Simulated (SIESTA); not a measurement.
The system is Au.

```
CELL_PARAMETERS angstrom
0.00000 2.03500 2.03500
2.03500 0.00000 2.03500
2.03500 2.03500 0.00000
ATOMIC_POSITIONS crystal
Au 0.00000 0.00000 0.00000
```

Base run:

```yaml
Program: SIESTA 5.4.2
Functional: PBE
Potentials_or_basis: PseudoDojo 0.4 standard (PBE files)
Basis: DZ (energy shift 0.002 Ry)
Grid_cutoff: 800 Ry
Energy_shift: 0.002 Ry
k_mesh: 11 × 11 × 11
Occupations: fermi-dirac, width 0.05 eV
Spin: no spin polarisation
```

Its results: band gap on the k mesh none (metal or under the smearing width); pressure 10.7 GPa.

**Question.** The run is repeated on the same cell with these changes: basis from DZ (energy shift 0.002 Ry) to SZ (energy shift 0.002 Ry). What comes out?

**Answer.** Band gap on the k mesh none (metal or under the smearing width); pressure 42.7 GPa.

Caveats: the basis has no polarisation orbitals; spin-orbit coupling is left out, which moves the levels of the heavy elements; the basis of atomic orbitals isn't converged, which shifts pressures, moduli and gaps; semicore shells carry a single zeta, which can move pressures by several GPa and volumes by a few percent (some runs); the pressure on the cell as given is tens of GPa (some runs); short orbitals over semicore shells can move pressures by several GPa (some runs).

Of two timed runs behind this (PBE band structure), the shorter needed 3.2 s of wall time and the longer 7.1 s, on one thread of Arm Neoverse V2. Launch command of the longer: `siesta Au.fdf > Au.out 2>&1`. The hosts were shared with other jobs.
